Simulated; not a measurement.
# BaAg2S2: from bands to localised orbitals, part 3 of 4

Where do the localised orbitals of BaAg2S2 sit, how far are they spread, and how do the settings change that? Plan: PBE, anion s p, 6×6×2; PBE, anion s p, 6×6×4; PBE, anion p, 6×6×2; PBE, metal d and anion p, 6×6×2; PBE, metal d, 6×6×2; r2SCAN, anion s p, 6×6×2; r2SCAN, anion p, 6×6×2; r2SCAN, metal d, 6×6×2 (level, trial orbitals, Wannier mesh).

Plane waves, PAW; no spin-orbit coupling unless a run is so named. The steps go on from the part before.

### 6 PBE, metal d, 6×6×2

The input, input.yaml:

```yaml
crystal:
  lattice:
    - [4.3843935298, 0.0, 0.0]
    - [-2.1921967649, 3.796996177, 0.0]
    - [0.0, 0.0, 7.242821114]
  atoms:
    - { symbol: Ba, position: [0.0, 0.0, 0.0] }
    - { symbol: Ag, position: [0.3333333333, 0.6666666667, 0.6239845288] }
    - { symbol: Ag, position: [0.6666666667, 0.3333333333, 0.3760154712] }
    - { symbol: S, position: [0.3333333333, 0.6666666667, 0.2561298344] }
    - { symbol: S, position: [0.6666666667, 0.3333333333, 0.7438701656] }
kpoints:
  mp_grid: { grid: [6, 6, 4] }
  band_path:
    path:
      - [[0.0, 0.0, 0.0], [0.5, 6.163679369058e-17, -1.928475432235e-34], [0.3333333333333, 0.3333333333333, -5.000973819768e-34], [0.0, 0.0, 0.0], [3.305123915241e-51, 1.262513034902e-50, 0.5], [0.5, 6.163679369058e-17, 0.5], [0.3333333333333, 0.3333333333333, 0.5], [3.305123915241e-51, 1.262513034902e-50, 0.5]]
      - [[0.5, 6.163679369058e-17, 0.5], [0.5, 6.163679369058e-17, -1.928475432235e-34]]
      - [[0.3333333333333, 0.3333333333333, 0.5], [0.3333333333333, 0.3333333333333, -5.000973819768e-34]]
    npoints: 10
hamiltonian:
  xc: pbe
scf:
  occupations: { method: fixed }
  n_extra_bands: 6
output:
  forces: false
  stress: false
  eigenvalues: true
  wannier:
    kmesh: [6, 6, 2]
    projections: [{ species: Ag, l: d, shell: 4 }]
    minimise: true
    write_hr: true
    conv_tol: 1.0e-08
    max_iter: 3000
  write_density: true
  write_potential: true
  elf: true
  volumetric_format: npy
```

Launch:

```
dft run input.yaml --threads 2 --pin off --max-ram 29491MiB --backend cpu --events-out ev --progress --plain --runs-dir out
```

The log of the run:

```text
scf.n_extra_bands = 6 over 30 filled bands (N_el = 60.0): the run solves 36 bands
Engine: dft, x86_64-unknown-linux-gnu
Pseudopotentials: kind: paw
Pseudopotential: Ba, paw, valence charge 10, recommended cutoff 420 eV (normal), Ba.paw
Pseudopotential: Ag, paw, valence charge 19, recommended cutoff 420 eV (normal), Ag.paw
Pseudopotential: S, paw, valence charge 6, recommended cutoff 420 eV (normal), S.paw
Functional definition: PBE
  parameter kappa = 0.804
  parameter beta = 0.06672455060314922
  exchange = pbe_x(kappa = kappa, mu = beta*pi^2/3)
  correlation = pbe_c(beta = beta)
Crystal: 5 atoms, lattice volume = 120.575 Å³
Basis set: ecut = 420 eV, 2359 PW (Γ)
Bands: 36, of which v1, the nominal top of the filled ones, is band 30 counted from 1 (29 counted from 0)
Symmetry: 12 space group operations
Space group: P-3m1 (ITA 164), of the structure as read, at distance tolerance 4.9e-5 Å
k-points: 24 of 144
Non-local potential: Ba, projectors of the file, l = 0: 3, l = 1: 2, l = 2: 2, l = 3: 2
Non-local potential: Ag, projectors of the file, l = 0: 3, l = 1: 2, l = 2: 2, l = 3: 1
Non-local potential: S, projectors of the file, l = 0: 2, l = 1: 2, l = 2: 2
PAW form: soft (Blöchl's): semilocal exchange-correlation on the pseudo side does not see the compensation charge
PAW one-centre angular grid: Ba, 194 points (default); XC on 64 Gauss nodes
PAW one-centre angular grid: Ag, 590 points (default); XC on 64 Gauss nodes
PAW one-centre angular grid: S, 110 points (default); XC on 64 Gauss nodes
Initial density: superposition of atomic densities (neutral atoms: chi_scale 0, normalization atom), corrected by the library's trained network
Initial wavefunctions: pseudopotential atomic-orbital guess
Functional: x = pbe(κ = 0.804, μ = 0.2195149727645171), c = pbe(β = 0.06672455060314922)
SCF iter   1: F=—  HF=-22939.235400 eV  |F-HF|=—  |Δ(HF+E_count)|=         —  Δρ=1.14e-3  dr2=3.21e-3  ethr=1.77e-3  ⟨swp⟩=4.3  Hψ=3121  notcnv=0  defer=86
preconditioner: auto → Resta (q_TF=auto, 2.429 Å⁻¹)  ε∞=6.8  [insulator: Δε(μ)=0.926 eV  Ē_g=9.105 eV  n_scr=34 (ndim 8)  ℏωp=21.9 eV  f_vac=0.031  ε∞_Penn≈6.8]
SCF iter   2: F=—  HF=-22939.235842 eV  |F-HF|=—  |Δ(HF+E_count)|=   4.42e-4  Δρ=6.57e-4  dr2=5.94e-4  ethr=5.36e-6  ⟨swp⟩=2.2  Hψ=1892  notcnv=0  defer=96
SCF iter   3: F=—  HF=-22939.235873 eV  |F-HF|=—  |Δ(HF+E_count)|=   3.11e-5  Δρ=3.10e-4  dr2=1.33e-4  ethr=9.90e-7  ⟨swp⟩=2.5  Hψ=1488  notcnv=0  defer=95
SCF iter   4: F=—  HF=-22939.235929 eV  |F-HF|=—  |Δ(HF+E_count)|=   5.61e-5  Δρ=9.29e-5  dr2=1.09e-5  ethr=2.22e-7  ⟨swp⟩=2.0  Hψ=1371  notcnv=0  defer=69
SCF iter   5: F=—  HF=-22939.235928 eV  |F-HF|=—  |Δ(HF+E_count)|=   9.05e-7  Δρ=2.99e-5  dr2=1.60e-6  ethr=1.82e-8  ⟨swp⟩=2.0  Hψ=1301  notcnv=0  defer=36
SCF iter   6: F=—  HF=-22939.235929 eV  |F-HF|=—  |Δ(HF+E_count)|=   1.12e-6  Δρ=9.91e-6  dr2=1.76e-7  ethr=2.66e-9  ⟨swp⟩=2.0  Hψ=1463  notcnv=0  defer=36
SCF iter   7: F=-22939.235929 eV  HF=-22939.235929 eV  |F-HF|=2.17e-9  |Δ(HF+E_count)|=   1.74e-7  Δρ=2.27e-6  dr2=1.33e-8  ethr=1.67e-10  ⟨swp⟩=9.9  Hψ=3709  notcnv=0
SCF 1 converged in 7 iterations: F = -22939.235929 eV  dr2 = 1.33e-8
NSCF: frozen V_eff on 93 k-points
NSCF: frozen V_eff on 17 k-points
the Wannier pass solved 17 of the 72 points of its mesh, and has the states at the others by symmetry: states obtained by the crystal's operations at points that were solved too leave a residual of 4.62e-13 eV (read by the count's bands and the next), within 6.67e-6 eV
SCF converged after 7 iterations
Free energy (F): -22939.235929 eV
Harris-Foulkes:  -22939.235929 eV  (|F-HF|=2.17e-9)
Internal energy: -22939.235929 eV  (E = F + TS)
E sigma→0 (E₀):  -22939.235929 eV
Fermi energy:    9.127645 eV
--- Per-component energies (eV) ---
  E_band       = -727.014112
  E_kinetic    = 1438.660642
  E_local      = -7745.116136  (includes V_loc(G=0)·N_el)
  E_nonlocal   = 277.345460
  E_hartree    = 3477.654535
  E_xc         = -731.811633
  E_vxc        = -779.948023  (∫ρ·V_xc dr)
  E_paw        = -14233.593426  (= ΣΔE_a)
  E_vpaw       = -873.275234  (= ΣTr[D̂ρ^β])
  E_aug_tail   = 0.000625  (compensation charges beyond the density's cutoff)
  E_ewald      = -5422.375996
  E_smearing   = -0.000000  (= −TS)
  E_closure    = -0.000000  (closes the sum)
  Σ components = -22939.235929   (vs F -22939.235929, Δ=0.00e0)
--- Band table (eV; the first three rows and the last of 24) ---
  k-point 0: bands = ["-81.4915", "-81.4886", "-45.0313", "-45.0162", "-44.9917", "-44.9917", "-44.9764", "-44.9764", "-17.6266", "-3.8967", "-3.0220", "-2.7207", "-2.7207", "-1.5929", "4.8134", "4.8134", "5.0307", "5.0307", "5.0363", "5.1073", "5.7155", "5.7155", "6.2590", "6.5181", "6.5181", "8.3659", "8.3659", "8.9805", "9.1276", "9.1276", "10.0609", "11.8304", "12.4416", "13.0400", "13.0400", "13.8705"]
  k-point 1: bands = ["-81.4915", "-81.4886", "-45.0313", "-45.0163", "-44.9917", "-44.9917", "-44.9764", "-44.9764", "-17.6266", "-3.9520", "-2.9095", "-2.7208", "-2.7208", "-1.6502", "4.7011", "4.7628", "4.7628", "5.0846", "5.0846", "5.4896", "5.7435", "5.7435", "6.2426", "6.4963", "6.4963", "8.4285", "8.4285", "8.6717", "8.9908", "8.9908", "10.6746", "11.6560", "12.6072", "13.0611", "13.0611", "14.1258"]
  k-point 2: bands = ["-81.4915", "-81.4886", "-45.0313", "-45.0163", "-44.9917", "-44.9917", "-44.9764", "-44.9764", "-17.6265", "-3.9991", "-2.7967", "-2.7209", "-2.7209", "-1.7160", "4.5610", "4.7252", "4.7252", "5.1261", "5.1261", "5.6737", "5.7716", "5.7716", "6.2322", "6.4739", "6.4739", "8.4784", "8.5397", "8.5397", "8.8092", "8.8092", "11.2483", "11.5428", "12.8403", "13.0454", "13.0454", "13.8158"]
  k-point 23: bands = ["-81.4900", "-81.4900", "-45.0261", "-45.0261", "-44.9941", "-44.9820", "-44.9820", "-44.9745", "-17.5766", "-3.6165", "-3.6165", "-2.9278", "-2.0915", "-2.0915", "5.0509", "5.0889", "5.0889", "5.3809", "5.3809", "5.5373", "5.6537", "6.3117", "6.3297", "6.3297", "6.5113", "6.5113", "6.7232", "7.8937", "7.8937", "8.2631", "12.7697", "12.7697", "13.6934", "13.6934", "13.8121", "14.3204"]
Wannier search: line search 1 of at most 3000: gauge-dependent spread (as the search counts it) 0.5784532 Å², largest recent change 6.2e-2 Å² and fall left 7.2e-5 Å² against conv_tol 1.0e-8 Å², 0 stops escaped
```

Wall time 9.8 s (2 threads of AMD EPYC 7R13 (Zen 3), shared host); peak memory 0.5 GiB.

wannier.win names the bands that the functions span: combinations of 15-30 (counted from 1; 30 are filled). Combinations are drawn from entangled bands, so such a model needn't follow any one band.

The head of wannier.spreads.toml:

```toml
omega_i_ang2 = 16.35818254787673
omega_d_ang2 = 0.030332139168643534
omega_od_ang2 = 0.49942207299934455
omega_total_ang2 = 16.887936760044717
least_projectability = 0.7983458123567684
b_vectors_match_mmn = true
n_iter = 43
converged = true
rejected_fitted_steps = 1
```

The functions (centres in Å, on-site energies from the top of the filled bands):

```tsv
n	x	y	z	spread (Å²)	on-site (eV)	nearest atoms	distance (Å)
1	0.038	2.509	4.413	1.658	-3.481	Ag2	0.12
2	-0.003	2.535	4.517	1.526	-3.259	Ag2	0.01
3	0.004	2.528	4.517	1.523	-3.259	Ag2	0.01
4	0.052	2.668	4.605	1.868	-3.453	Ag2	0.17
5	-0.093	2.418	4.605	1.868	-3.453	Ag2	0.17
6	2.231	1.288	2.830	1.658	-3.481	Ag3	0.12
7	2.189	1.262	2.726	1.526	-3.259	Ag3	0.01
8	2.196	1.269	2.725	1.523	-3.259	Ag3	0.01
9	2.244	1.129	2.637	1.868	-3.453	Ag3	0.17
10	2.100	1.379	2.637	1.868	-3.453	Ag3	0.17
```

The largest hoppings ⟨m, 0|H|n, R⟩, one of each Hermitian pair (signs follow the phases of the functions):

```tsv
m	n	R	distance (Å)	t (eV)
3	8	0 1 0	3.11	-0.238
7	3	1 0 0	3.11	-0.223
2	8	0 0 0	3.11	0.223
1	6	0 0 0	2.97	0.215
6	1	1 0 0	2.97	0.215
2	7	0 0 0	3.10	-0.187
7	2	1 0 0	3.10	-0.186
1	6	0 1 0	3.02	0.179
```

Interpolated bands at the corners of the path, eV from the top of the filled bands (the lowest 2 left out):

```tsv
point	e3	e4	e5	e6	e7	e8	e9	e10
Γ	-4.05	-3.98	-3.98	-3.38	-3.38	-2.87	-2.61	-2.61
M	-3.56	-3.47	-3.38	-3.33	-3.24	-3.09	-2.70	-2.64
K	-3.58	-3.58	-3.48	-3.11	-3.11	-2.78	-2.78	-2.74
Γ	-4.05	-3.98	-3.98	-3.38	-3.38	-2.87	-2.61	-2.61
A	-4.34	-3.94	-3.94	-3.33	-3.33	-2.90	-2.65	-2.65
L	-3.58	-3.52	-3.40	-3.33	-3.14	-2.97	-2.69	-2.60
H	-3.64	-3.59	-3.47	-3.21	-3.21	-2.81	-2.78	-2.78
A	-4.34	-3.94	-3.94	-3.33	-3.33	-2.90	-2.65	-2.65
L	-3.58	-3.52	-3.40	-3.33	-3.14	-2.97	-2.69	-2.60
M	-3.56	-3.47	-3.38	-3.33	-3.24	-3.09	-2.70	-2.64
H	-3.64	-3.59	-3.47	-3.21	-3.21	-2.81	-2.78	-2.78
K	-3.58	-3.58	-3.48	-3.11	-3.11	-2.78	-2.78	-2.74
```

Along the path each interpolated band stays within 0.13, 0.18, 0.16, 0.10, 0.17, 0.32, 0.32, 0.12, 0.11, 0.07 eV of the nearest computed level, from the lowest band up.

### 7 r2SCAN, anion s p, 6×6×2

Edit input.yaml of step 6 so:

```diff
@@ -20,3 +20,3 @@
 hamiltonian:
-  xc: pbe
+  xc: r2scan
 scf:
@@ -30,3 +30,3 @@
     kmesh: [6, 6, 2]
-    projections: [{ species: Ag, l: d, shell: 4 }]
+    projections: [{ species: S, l: s, shell: 3 }, { species: S, l: p, shell: 3 }]
     minimise: true
@@ -35,5 +35 @@
     max_iter: 3000
-  write_density: true
-  write_potential: true
-  elf: true
-  volumetric_format: npy
```

Launch:

```
dft run input.yaml --threads 2 --pin off --max-ram 29491MiB --backend cpu --events-out ev --progress --plain --runs-dir out
```

The log of the run (excerpt; [...] marks lines left out):

```text
scf.n_extra_bands = 6 over 30 filled bands (N_el = 60.0): the run solves 36 bands
[...]
[... 1 set-up line as earlier in the session ...]
Pseudopotential: Ba, paw, valence charge 10, recommended cutoff 500 eV (meta_gga), Ba.paw
Pseudopotential: Ag, paw, valence charge 19, recommended cutoff 500 eV (meta_gga), Ag.paw
Pseudopotential: S, paw, valence charge 6, recommended cutoff 500 eV (meta_gga), S.paw
Functional definition: r2SCAN
[...]
SCF converged after 7 iterations
Free energy (F): -22989.241978 eV
[...]
E sigma→0 (E₀):  -22989.241978 eV
Fermi energy:    8.934855 eV
[...]
--- Band table (eV; the first three rows and the last of 24) ---
[...]
Wannier search: line search 1 of at most 3000: gauge-dependent spread (as the search counts it) 3.8215117 Å², largest recent change 6.9e-1 Å² and fall left 2.3e-1 Å² against conv_tol 1.0e-8 Å², 0 stops escaped
```

Wall time 16 s (2 threads of AMD EPYC 7R13 (Zen 3), shared host); peak memory 0.68 GiB.

wannier.win names the bands that the functions span: combinations of 10-30 (counted from 1; 30 are filled). Combinations are drawn from entangled bands, so such a model needn't follow any one band.

The head of wannier.spreads.toml:

```toml
omega_i_ang2 = 24.921986339166807
omega_d_ang2 = 0.012064380365362188
omega_od_ang2 = 1.848930748673733
omega_total_ang2 = 26.782981468205904
least_projectability = 0.7158586903170192
b_vectors_match_mmn = true
n_iter = 28
converged = true
rejected_fitted_steps = 0
```

The functions (centres in Å, on-site energies from the top of the filled bands):

```tsv
n	x	y	z	spread (Å²)	on-site (eV)	nearest atoms	distance (Å)
1	0.000	2.531	1.401	3.388	-5.003	S4	0.45
2	2.192	1.266	5.842	3.388	-5.003	S5	0.45
3	0.556	2.210	2.123	3.335	-4.166	S4	0.70
4	-0.556	2.210	2.123	3.335	-4.166	S4	0.70
5	0.000	3.173	2.123	3.335	-4.166	S4	0.70
6	1.636	1.587	5.120	3.335	-4.166	S5	0.70
7	2.748	1.587	5.120	3.335	-4.166	S5	0.70
8	2.192	0.624	5.120	3.335	-4.166	S5	0.70
```

Along the path each interpolated band stays within 0.36, 0.54, 0.20, 0.41, 0.26, 0.30, 0.28, 0.25 eV of the nearest computed level, from the lowest band up.

### 8 r2SCAN, anion p, 6×6×2

Edit input.yaml of step 7 so:

```diff
@@ -30,3 +30,3 @@
     kmesh: [6, 6, 2]
-    projections: [{ species: S, l: s, shell: 3 }, { species: S, l: p, shell: 3 }]
+    projections: [{ species: S, l: p, shell: 3 }]
     minimise: true
```

Launch:

```
dft run input.yaml --threads 2 --pin off --max-ram 29491MiB --backend cpu --events-out ev --progress --plain --runs-dir out
```

The log of the run (excerpt; [...] marks lines left out):

```text
scf.n_extra_bands = 6 over 30 filled bands (N_el = 60.0): the run solves 36 bands
[...]
[... 5 set-up lines as earlier in the session ...]
[...]
SCF converged after 7 iterations
Free energy (F): -22989.241978 eV
[...]
E sigma→0 (E₀):  -22989.241978 eV
Fermi energy:    8.934855 eV
[...]
--- Band table (eV; the first three rows and the last of 24) ---
[...]
Wannier search: line search 1 of at most 3000: gauge-dependent spread (as the search counts it) 0.7214578 Å², largest recent change 1.5e-1 Å² and fall left 5.1e-4 Å² against conv_tol 1.0e-8 Å², 0 stops escaped
```

It took 16 s on 2 threads of AMD EPYC 7R13 (Zen 3), shared host; peak memory 0.68 GiB.

wannier.win names the bands that the functions span: combinations of 15-30 (counted from 1; 30 are filled). Combinations are drawn from entangled bands, so such a model needn't follow any one band.

The head of wannier.spreads.toml:

```toml
omega_i_ang2 = 25.62892441401784
omega_d_ang2 = 0.022540205064964552
omega_od_ang2 = 0.6675449640023596
omega_total_ang2 = 26.319009583085162
least_projectability = 0.6927407621205457
b_vectors_match_mmn = true
n_iter = 30
converged = true
rejected_fitted_steps = 2
```

The functions (centres in Å, on-site energies from the top of the filled bands):

```tsv
n	x	y	z	spread (Å²)	on-site (eV)	nearest atoms	distance (Å)
1	-0.194	2.420	2.007	4.387	-1.871	S4	0.27
2	0.194	2.420	2.007	4.387	-1.871	S4	0.27
3	0.000	2.755	2.007	4.387	-1.871	S4	0.27
4	1.999	1.377	5.236	4.387	-1.871	S5	0.27
5	2.386	1.377	5.236	4.387	-1.871	S5	0.27
6	2.192	1.042	5.236	4.387	-1.871	S5	0.27
```

Along the path each interpolated band stays within 0.22, 0.40, 0.26, 0.28, 0.27, 0.25 eV of the nearest computed level, from the lowest band up.

(Part 3 of 4 ends here.)
